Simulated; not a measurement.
The calculation used an electronic-structure code, DFT PBE, scalar-relativistic, plane waves, PAW. Settings: cutoff 420 eV, Γ-centred meshes spaced at most about 0.3 Å⁻¹, and about 0.25 Å⁻¹ or finer for metals (2π included), Gaussian smearing. Spin is collinear.

These are static total energies at zero pressure.

Two forms of MnAs were relaxed alike.

A. (parallel moments up to 2.3 μB, small opposite ones on other atoms) Space group P4/nmm (No. 129), tetragonal, a = 3.325 Å, c = 5.220 Å. Around Mn lie 5 As at 2.48–2.49 Å, 1 As at 2.74 Å and 4 Mn at 2.88 Å; around As lie 5 Mn at 2.48–2.49 Å and 1 Mn at 2.74 Å.

B. (parallel moments up to 1.9 μB) Space group Pnma (No. 62), orthorhombic, a = 5.543 Å, b = 3.425 Å, c = 6.011 Å. Mn is surrounded by 6 As at 2.36–2.59 Å and 4 Mn at 2.85–2.87 Å; As is surrounded by 6 Mn at 2.36–2.59 Å and 2 As at 2.93 Å.

Problem. Which would you expect to be lower, and how large is the difference?

Solution. B is lower, by 146 meV/atom. A has space group P4/nmm (No. 129), 14.4 Å³/atom and no gap on its mesh; B has the MnP type, space group Pnma (No. 62), 14.3 Å³/atom and no gap. Counting As atoms around Mn (those within 1.25 times the shortest such distance or 1.15 times the sum of covalent radii; a plus sign parts nearer from farther groups), A has Mn 5+1 and B has Mn 6. Origin: A, invented; B, reached from a Materials Project cell.

The magnetic state reached may not be the lowest. Cells relaxed within their symmetry can be saddle points. Some types were kept out of the candidates beforehand, so the set may lack a known form.
